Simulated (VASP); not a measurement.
YbAl3:

```
Yb Al
1.0
     4.29210    0.00000    0.00000
     0.00000    4.29210    0.00000
     0.00000    0.00000    4.29210
Yb Al
1 3
Direct
  0.00000 0.00000 0.00000
  0.50000 0.00000 0.50000
  0.50000 0.50000 0.00000
  0.00000 0.50000 0.50000
```

The cell comes from a database or a generator and needn't be the stable form of this composition.

Base run:

- Program: VASP 6.6.1
- Functional: rSCAN
- Potentials or basis: VASP PAW PBE potentials, release 64 (Yb, Al)
- Cutoff: 520 eV
- k mesh: 6 × 6 × 6
- Occupations: fermi-dirac, width 0.05 eV
- Spin: collinear spin, ferromagnetic start
- Starting moments: [1.0, 0.0, 0.0, 0.0] μB

Its results: pressure -4.2 GPa; net moment 0.00 μB per cell.

Task: The run is repeated on the same cell with these changes: functional from rSCAN to r2SCAN. What comes out?

Result: Pressure -4.8 GPa; net moment 0.01 μB per cell.

Caveats: the PAW data sets were made with another functional, which shifts forces and pressure a little.

Wall times with 4 atoms in the input: r2SCAN band structure, 6.3 min; rSCAN band structure, 6.7 min. They ran on one MPI rank of Intel Xeon 6975P-C (Granite Rapids). Launch command: `mpirun -np 1 vasp_std > vasp.out`. This isn't a like-for-like benchmark. The hosts were shared with other jobs, which can slow a run.
